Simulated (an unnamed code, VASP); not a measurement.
**Ag: VASP beside the unnamed code**

The input INCAR:

```
PREC = Accurate
ENCUT = 600
EDIFF = 1E-6
ISMEAR = 0
SIGMA = 0.1
LREAL = False
LASPH = True
NELM = 100
ALGO = Fast
ISIF = 3
LWAVE = False
LCHARG = False
GGA = PS
IBRION = 2
NSW = 70
EDIFFG = -0.005
```

KPOINTS

```
regular mesh
0
Gamma
  18 18 10
```

POSCAR

```
Ag
1.0
    2.9341772423      0.0000000000      0.0000000000
   -1.4670886212      2.5410720311      0.0000000000
    0.0000000000      0.0000000000      4.7990771582
Ag
2
Direct
    0.3333333333      0.6666666667      0.2500000000
    0.6666666667      0.3333333333      0.7500000000
```

Input for the unnamed code:

```yaml
crystal:
  lattice:
    - [2.9341772423, 0.0, 0.0]
    - [-1.4670886212, 2.5410720311, 0.0]
    - [0.0, 0.0, 4.7990771582]
  atoms:
    - { symbol: Ag, position: [0.3333333333, 0.6666666667, 0.25] }
    - { symbol: Ag, position: [0.6666666667, 0.3333333333, 0.75] }
basis:
  ecutwfc: 420
kpoints:
  mp_grid: { grid: [18, 18, 10] }
hamiltonian:
  xc: pbesol
scf:
  occupations: { method: gaussian, width: 0.1 }
output:
  forces: true
  stress: true
  eigenvalues: true
relax:
  adjacent_minimum: "off"
  f_tol: 0.005
  max_steps: 50
  cell: { stress_tol: 0.05 }
```

Alike in both runs: task relaxation of cell and atoms; functional PBEsol; k mesh 18 × 18 × 10; occupations gaussian, width 0.1 eV; no spin polarisation.

|  | VASP | unnamed code |
| --- | --- | --- |
| version | VASP 6.6.1 | unnamed code |
| potentials or method | VASP PAW PBE potentials, release 64 (Ag) | scalar-relativistic, plane waves, PAW |
| plane-wave cutoff (eV) | 600 | 420 |
| valence electrons in the cell | 22 | 38 |

```tsv
	VASP	unnamed code	unnamed code less VASP
gap on the k mesh at the Fermi level, each at its own relaxed structure (eV)	none	none	-
relaxed volume (Å³/atom)	16.67	16.70	+0.025
relaxed cell length with the largest relative difference (Å)	2.865	2.867	+0.0016
energy change over the relaxation (meV/atom)	-28	-27	+1.3
```

A gap of «none» marks a metal or a gap that the smearing closes. The two sets of potentials don't hold the same shells in valence.

Caveats: the PAW data sets were made with another functional, which shifts forces and pressure a little (VASP).

How long it took:

- unnamed code: 34 s of wall time on 1 thread of an Intel Xeon Platinum 8375C (Ice Lake), started by `dft run input.yaml --threads 1 --pin off --max-ram 2560MiB --backend cpu --events-out ev --progress --plain --runs-dir out`.

Each time is that of a single run on a shared host, so it is rough. The unnamed code's time covers its whole relaxation, of 6 steps. The unnamed code was a development build.
